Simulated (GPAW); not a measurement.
Crystal: Cr3GaN.

```xyz
5
Lattice="3.8292 0.0000 0.0000 0.0000 3.8292 0.0000 0.0000 0.0000 3.8292" Properties=species:S:1:pos:R:3 pbc="T T T"
Ga    0.0000    0.0000    0.0000
Cr    1.9146    1.9146    0.0000
Cr    0.0000    1.9146    1.9146
Cr    1.9146    0.0000    1.9146
N     1.9146    1.9146    1.9146
```

The cell comes from a database or a generator and needn't be the stable form of this composition.

Base run:

```yaml
Program: GPAW 26.7.0
Functional: PBEsol
Potentials_or_basis: PAW data sets generated in the run's folder for this functional
Cutoff: 800 eV
Basis: pw
k_mesh: 7 × 7 × 7
Occupations: fermi-dirac, width 0.05 eV
Spin: collinear spin, ferromagnetic start
Starting_moments: "[0.0, 3.0, 3.0, 3.0, 0.0] μB"
Hubbard_terms: Cr d U = 4 eV
```

Its results: pressure 48.0 GPa; net moment 10.16 μB per cell; site moments Ga -0.28; Cr +3.29; N -0.08 μB.

Q: The run is repeated on the same cell with these changes: hubbard terms from Cr d U = 4 eV to Cr d U = 2 eV. What comes out?

A: Pressure 25.2 GPa; net moment 8.48 μB per cell; site moments Ga -0.21; Cr +2.75; N -0.12 μB.

Caveats: only a ferromagnetic start was run, and an antiferromagnetic order may lie lower in energy; the pressure on the cell as given is tens of GPa (some runs).

Timing: of two timed runs behind this (PBEsol+U band structure; inputs of 5 atoms), the shorter needed 4.1 min of wall time and the longer 4.6 min, on one thread of AMD EPYC 7R43 (Zen 3). The hosts were shared with other jobs, which can slow a run.
